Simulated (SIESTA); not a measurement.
Crystal: Cd2TeSe.

```xyz
4
Lattice="4.4999 0.0000 0.0000 0.0000 4.4999 0.0000 0.0000 0.0000 6.3264" Properties=species:S:1:pos:R:3 pbc="T T T"
Te    0.0000    0.0000    3.1632
Cd    0.0000    2.2499    1.4697
Cd    2.2499    0.0000    4.8567
Se    2.2499    2.2499    0.0000
```

The cell comes from a database or a generator and needn't be the stable form of this composition.

Base run:

```yaml
Program: SIESTA 5.4.2
Functional: LDA
Potentials_or_basis: PseudoDojo 0.4 standard (LDA files)
Basis: DZP (energy shift 0.003 Ry; two zetas on semicore shells)
Grid_cutoff: 800 Ry
Energy_shift: 0.003 Ry
k_mesh: 6 × 6 × 4
Occupations: fermi-dirac, width 0.05 eV
Spin: no spin polarisation
```

Its results: band gap on the k mesh 0.41 eV, direct; pressure -3.1 GPa; largest force 0.099 eV/Å.

**Question.** The run is repeated on the same cell with these changes: functional from LDA to PBEsol; potentials or basis from PseudoDojo 0.4 standard (LDA files) to PseudoDojo 0.4 standard (PBEsol files). What comes out?

**Answer.** Band gap on the k mesh 0.55 eV, direct; pressure -1.4 GPa; largest force 0.084 eV/Å.

Caveats: spin-orbit coupling is left out, which moves the levels of the heavy elements; the basis of atomic orbitals isn't converged, which shifts pressures, moduli and gaps.

Wall-clock times with 4 atoms in the input: LDA band structure, 56 s; PBEsol band structure, 60 s. They ran on one thread of Intel Xeon 6975P-C (Granite Rapids). Launch command: `siesta < Cd2TeSe.fdf > Cd2TeSe.out 2>&1`. Each time covers all that its run computed. The hosts were shared with other jobs.
